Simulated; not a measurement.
## Al₃GaN₄: pressure against volume

Al₃GaN₄, Pm, a = 5.083 Å, b = 3.151 Å, c = 5.455 Å, β = 90.0°. The structure is a Materials Project entry; whether it is the stable form wasn't checked. The program: PBE, PAW, 420 eV, Γ-centred 6×8×4 mesh on 8 atoms, Gaussian smearing 0.02 eV; no spin polarisation. Shape and atoms are relaxed at each volume; pressure is positive in compression.

| V (Å³/atom) | P (GPa) |
| --- | --- |
| 9.612 | ? |
| 9.939 | 21.44 |
| 10.267 | 13.19 |
| 10.595 | 6.10 |
| 10.922 | 0.00 |
| 11.250 | -5.24 |
| 11.578 | -9.74 |
| 12.014 | -14.77 |

Task: Take V0 = 10.922 Å³/atom, fit the third-order Birch–Murnaghan form to the other rows, and predict the missing pressure.

Result: With the Eulerian strain f = ½[(V0/V)^(2/3) − 1] and y = P/[3f(1 + 2f)^(5/2)], the form is the line y = B0 + 1.5 B0 (B0′ − 4) f. Rows (f, y): 0.03245, 188.2; 0.02105, 188.4; 0.01024, 188.8; -0.00977, 187.8; -0.01907, 187.6; -0.03078, 187.5. Means f = 0.0006867, y = 188.05; Σ(Δf)² = 0.003005, ΣΔfΔy = 0.04787; the slope is their ratio. y = 188.0 + 15.93 f GPa, so B0 = 188.0 GPa and B0′ = 4 + 2 × (15.93)/(3 × 188.0) = 4.06. At V = 9.612, f = 0.04446, y = 188.71 and P = 31.14 GPa. The run gave 31.04 GPa, so the fit is 0.10 GPa too high, a small miss on the scale of the series.

Wall time of the runs with 8 atoms in the input, where recorded: PBE cell relaxation, 40 s on 4 threads of Arm Neoverse V1; PBE fixed-volume relaxation (7 runs), 57 to 79 s each on 2 threads of Intel Xeon at 2.5 GHz (Skylake/Cascade Lake). The times give a sense of scale, and aren't a controlled comparison. The hosts were shared, and the program was a development build.
